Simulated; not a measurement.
A 2-atom cell of KI started from a crystallographic database, relaxed with r2SCAN, was run under altered settings. All numbers are computed, without spin polarisation but where a row says otherwise.

```xyz
2
Lattice="0.0000 3.5446 3.5446 3.5446 0.0000 3.5446 3.5446 3.5446 0.0000" Properties=species:S:1:pos:R:3 pbc="T T T"
K     0.0000    0.0000    0.0000
I     3.5446    3.5446    3.5446
```

The base run's other keys:
```yaml
kpoints:
  mp_grid: { grid: [4, 4, 4] }
hamiltonian:
  xc: hse06
scf:
  occupations: { method: fixed }
  n_extra_bands: 4
```

It takes 10 iterations with 1807 plane waves at 420 eV and 8 k points, and leaves a mean stress of +0.28 GPa. The gap over this mesh is 4.940 eV. It ran on 4 threads of Arm Neoverse V2, on a shared host.

Outcomes, with energy and stress as changes against the base:
```tsv
setting	outcome	ΔF (meV/atom)	Δ mean stress (GPa)	gap on the mesh (eV)	iterations	wall time
PBE hybrid, exx coeff 0.15, unscreened	converged	–	+0.1	4.949	10	10 s
PBE hybrid, exx coeff 0.05, omega 0.2078 1/Å	converged	–	+0.2	4.139	9	13 s
PBE hybrid, exx coeff 0.4, omega 0.3 1/Å	converged	–	-0.1	5.214	10	13 s
scf.exx.ecutfock_ratio: 2	converged	+0.3	0.0	4.940	10	11 s
PBE hybrid, exx coeff -0.2, omega 0.1 1/Å	refused	–	–	–	–	0.03 s
scf.occupations: methfessel_paxton 0.2	converged	0.0	0.0	4.940	10	9.7 s
```
A dash marks a value that wasn't obtained or can't be compared. Stress is positive in compression. The base took 10 s.

- PBE hybrid, exx coeff 0.15, unscreened. That is 15 % exact exchange, at all ranges, against HSE06's 25 % screened at 0.208 1/Å. The mean stress moves by +0.1 GPa and the gap on the mesh by +0.008 eV (to 4.949). Totals of different functionals aren't comparable.
- PBE hybrid, exx coeff 0.05, omega 0.2078 1/Å. That is 5 % exact exchange, screened with ω = 0.2078 1/Å, against HSE06's 25 % screened at 0.208 1/Å. The mean stress moves by +0.2 GPa and the gap on the mesh by -0.801 eV (to 4.139). Totals of different functionals aren't comparable.
- PBE hybrid, exx coeff 0.4, omega 0.3 1/Å. That is 40 % exact exchange, screened with ω = 0.3 1/Å, against HSE06's 25 % screened at 0.208 1/Å. The mean stress moves by -0.1 GPa and the gap on the mesh by +0.274 eV (to 5.214). Totals of different functionals aren't comparable.
- PBE hybrid, exx coeff -0.2, omega 0.1 1/Å. The program doesn't start. Error: invalid value for `hamiltonian.xc.exx.coeff`: must be finite and in (0, 1]; got -0.2

Within 1 meV an atom, 0.1 GPa and 0.005 eV of the base stay: scf.exx.ecutfock_ratio: 2; scf.occupations: methfessel_paxton 0.2.

No spin-orbit coupling is included; it can move band edges with weight on the heavy atoms by tenths of an eV.

The stress of a hybrid is loosely converged in these runs.

The meshes of the hybrids are coarse, so their gaps aren't converged to the digits shown.
